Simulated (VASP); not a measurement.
Here is a VASP 6.6.1 calculation.

The input INCAR:

```
PREC = Accurate
ENCUT = 520
EDIFF = 1E-6
ISMEAR = 0
SIGMA = 0.1
LREAL = F
LASPH = T
NELM = 100
ALGO = Fast
ISIF = 2
LWAVE = F
LCHARG = T
GGA = PS
LELF = T
LVHAR = T
NBANDS = 30
```

File KPOINTS:

```
Automatic mesh
0
Gamma
  14 14 14
```

The input POSCAR:

```
Cu3Au
1.0
    3.7128381074      0.0000000000      0.0000000000
    0.0000000000      3.7128381074      0.0000000000
    0.0000000000      0.0000000000      3.7128381074
Cu Au
3 1
Direct
    0.0000000000      0.5000000000      0.5000000000
    0.5000000000      0.5000000000      0.0000000000
    0.5000000000      0.0000000000      0.5000000000
    0.0000000000      0.0000000000      0.0000000000
```

Potentials or basis: VASP PAW PBE potentials, release 64 (Cu, Au).

Command:

```sh
$ cat potpaw_PBE.64/Cu/POTCAR potpaw_PBE.64/Au/POTCAR > POTCAR
$ mpirun -np 1 vasp_std > vasp.out
```

Task: What does it give for the pressure?

Result: -0.5 GPa.

Task: What does it give for the band gap on the k mesh?

Result: None (metal or under the smearing width).

Caveat: the PAW data sets were made with another functional, which shifts forces and pressure a little. The run has no spin-orbit coupling, so splittings on Au are missing.

Run time: the PBEsol single point behind this (4 atoms in its input) took 96 s on one MPI rank of Intel Xeon 6975P-C (Granite Rapids). The host was shared, so the time is rough.
